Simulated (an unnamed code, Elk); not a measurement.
Files that Elk wrote for LuAu, in atomic units. Method: Elk 11.2.3 with local patches, DFT, PBE, all-electron APW+lo, Dirac cores, scalar-relativistic bands.

```
CELL_PARAMETERS angstrom
3.49665 0.00000 0.00000
0.00000 3.49665 0.00000
0.00000 0.00000 3.49665
ATOMIC_POSITIONS crystal
Lu 0.50000 0.50000 0.50000
Au 0.00000 0.00000 0.00000
```

The cell is the one relaxed in the Materials Project (mp-11249), not relaxed further here; entries there can be hypothetical.

Settings: a Γ-centred 9×9×9 k mesh, Fermi–Dirac smearing of 0.0272 eV, R·Kmax = 8 on the mean sphere radius, lmax = 10, no spin polarisation; the unnamed code's LAPW agrees with Elk's plain run of this crystal in finding no gap (where the two part, Elk's levels and gaps are left out).

LINENGY.OUT

```
Species : 1 (Lu), atom : 1
 APW functions :
  l = 0, energy derivative = 0 :   0.1500000000    
  l = 1, energy derivative = 0 :   0.1500000000    
  l = 2, energy derivative = 0 :   0.1500000000    
  l = 3, energy derivative = 0 :   0.1500000000    
  l = 4, energy derivative = 0 :   0.1500000000    
  l = 5, energy derivative = 0 :   0.1500000000    
  l = 6, energy derivative = 0 :   0.1500000000    
  l = 7, energy derivative = 0 :   0.1500000000    
  l = 8, energy derivative = 0 :   0.1500000000    
  l = 9, energy derivative = 0 :   0.1500000000    
  l = 10, energy derivative = 0 :   0.1500000000    
 local-orbital functions :
  l.o. = 1, l = 0, energy derivative = 0 :   0.1500000000    
  l.o. = 1, l = 0, energy derivative = 1 :   0.1500000000    
  l.o. = 2, l = 1, energy derivative = 0 :   0.1500000000    
  l.o. = 2, l = 1, energy derivative = 1 :   0.1500000000    
  l.o. = 3, l = 2, energy derivative = 0 :   0.1500000000    
  l.o. = 3, l = 2, energy derivative = 1 :   0.1500000000    
  l.o. = 4, l = 3, energy derivative = 0 :   0.1500000000    
  l.o. = 4, l = 3, energy derivative = 1 :   0.1500000000    
  l.o. = 5, l = 3, energy derivative = 0 :   0.1500000000    
  l.o. = 5, l = 3, energy derivative = 0 :   0.1328768088    
  l.o. = 6, l = 0, energy derivative = 0 :   0.1500000000    
  l.o. = 6, l = 0, energy derivative = 0 :   -1.752192211    
  l.o. = 7, l = 1, energy derivative = 0 :   0.1500000000    
  l.o. = 7, l = 1, energy derivative = 0 :  -0.6663067659    
  l.o. = 8, l = 3, energy derivative = 0 :   0.1500000000    
  l.o. = 8, l = 3, energy derivative = 1 :   0.1500000000    
  l.o. = 8, l = 3, energy derivative = 2 :   0.1500000000    
Species : 2 (Au), atom : 1
 APW functions :
  l = 0, energy derivative = 0 :   0.1500000000    
  l = 1, energy derivative = 0 :   0.1500000000    
  l = 2, energy derivative = 0 :   0.1500000000    
  l = 3, energy derivative = 0 :   0.1500000000    
  l = 4, energy derivative = 0 :   0.1500000000    
  l = 5, energy derivative = 0 :   0.1500000000    
  l = 6, energy derivative = 0 :   0.1500000000    
  l = 7, energy derivative = 0 :   0.1500000000    
  l = 8, energy derivative = 0 :   0.1500000000    
  l = 9, energy derivative = 0 :   0.1500000000    
  l = 10, energy derivative = 0 :   0.1500000000    
 local-orbital functions :
  l.o. = 1, l = 0, energy derivative = 0 :   0.1500000000    
  l.o. = 1, l = 0, energy derivative = 1 :   0.1500000000    
  l.o. = 2, l = 1, energy derivative = 0 :   0.1500000000    
  l.o. = 2, l = 1, energy derivative = 1 :   0.1500000000    
  l.o. = 3, l = 2, energy derivative = 0 :   0.1500000000    
  l.o. = 3, l = 2, energy derivative = 1 :   0.1500000000    
  l.o. = 4, l = 3, energy derivative = 0 :   0.1500000000    
  l.o. = 4, l = 3, energy derivative = 1 :   0.1500000000    
  l.o. = 5, l = 3, energy derivative = 0 :   0.1500000000    
  l.o. = 5, l = 3, energy derivative = 0 :   -2.589494724    
  l.o. = 6, l = 1, energy derivative = 0 :   0.1500000000    
  l.o. = 6, l = 1, energy derivative = 0 :   -1.791009354    
  l.o. = 7, l = 2, energy derivative = 0 :   0.1500000000    
  l.o. = 7, l = 2, energy derivative = 0 :   0.1938732939    
  l.o. = 8, l = 3, energy derivative = 0 :   0.1500000000    
  l.o. = 8, l = 3, energy derivative = 1 :   0.1500000000    
  l.o. = 8, l = 3, energy derivative = 2 :   0.1500000000
```

EVALCORE.OUT

```
Species :    1 (Lu), atom :    1
 n =  1, l =  0, k =  1 :   -2320.799735    
 n =  2, l =  0, k =  1 :   -394.4107785    
 n =  2, l =  1, k =  1 :   -376.3878714    
 n =  2, l =  1, k =  2 :   -335.3151361    
 n =  3, l =  0, k =  1 :   -89.00840032    
 n =  3, l =  1, k =  1 :   -81.04545052    
 n =  3, l =  1, k =  2 :   -72.28427597    
 n =  3, l =  2, k =  2 :   -58.78726678    
 n =  3, l =  2, k =  3 :   -56.87471194    
 n =  4, l =  0, k =  1 :   -17.33242105    
 n =  4, l =  1, k =  1 :   -14.09119289    
 n =  4, l =  1, k =  2 :   -12.09782202    
 n =  4, l =  2, k =  2 :   -6.773987805    
 n =  4, l =  2, k =  3 :   -6.410063664    
Species :    2 (Au), atom :    1
 n =  1, l =  0, k =  1 :   -2963.740840    
 n =  2, l =  0, k =  1 :   -522.1956281    
 n =  2, l =  1, k =  1 :   -500.6584741    
 n =  2, l =  1, k =  2 :   -433.1879283    
 n =  3, l =  0, k =  1 :   -122.9542455    
 n =  3, l =  1, k =  1 :   -113.2897985    
 n =  3, l =  1, k =  2 :   -98.39930094    
 n =  3, l =  2, k =  2 :   -82.39131728    
 n =  3, l =  2, k =  3 :   -79.19154820    
 n =  4, l =  0, k =  1 :   -26.38765603    
 n =  4, l =  1, k =  1 :   -22.26786514    
 n =  4, l =  1, k =  2 :   -18.69680042    
 n =  4, l =  2, k =  2 :   -11.96625672    
 n =  4, l =  2, k =  3 :   -11.30123424    
 n =  5, l =  0, k =  1 :   -3.580170207
```

The reference level, the Fermi level, lies at 0.32696 Ha. How far below it, in eV, is the 2p3/2 level of the first atom?

9133.3 eV.

Wall times with 2 atoms in the input: unnamed code, 70 s, on one thread (processor not recorded). Time covers all that its run computed. The unnamed code was a development build.
